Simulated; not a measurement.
## NbRu: strain energy, fitted

NbRu, Pm-3m, a = 3.139 Å. The structure is a COD entry; whether it is the stable form wasn't checked. The program: PBEsol, PAW, 420 eV, Γ-centred 16×16×16 mesh on 2 atoms, Gaussian smearing 0.10 eV; no spin polarisation. Series: equal strain along all axes, cell held, atoms fixed by symmetry; x is the strain in per cent. y is the free energy over the unstrained cell, V0 = 15.468 Å³/atom.

| x (%) | y (meV/atom) |
| --- | --- |
| -6.0 | 484.75 |
| -4.0 | 201.38 |
| -2.0 | ? |
| 0.0 | 0.00 |
| 2.0 | 41.09 |
| 4.0 | 154.44 |
| 6.0 | 326.18 |

Fit y = c2 x² + c3 x³ to the other rows, turn c2 into a modulus, and predict the missing energy.

Least squares on the rows shown. y = 11.238 x² − 0.36711 x³. In eV per unit strain² c2 is 112.4; the stiffness is B for this strain (E = 9/2 B V0 ε², shape held): 2 × 112.4 × 160.2 / (9 × 15.468) = 259 GPa. At x = -2.0 the fit asked for gives 47.89 meV/atom. The run gave 47.21 meV/atom, so the fit is 0.68 meV/atom too high, within the rms miss on the fitted rows (1.39 meV/atom).

Time and hardware: 7 of the runs behind this (PBEsol single point; inputs of 2 atoms) took 3.7 to 6.9 s of wall time each (median 4.8 s), on one thread of Arm Neoverse V1 or Intel Xeon Platinum 8259CL (Skylake/Cascade Lake). The hosts were shared, so the times are rough. The program was a development build.
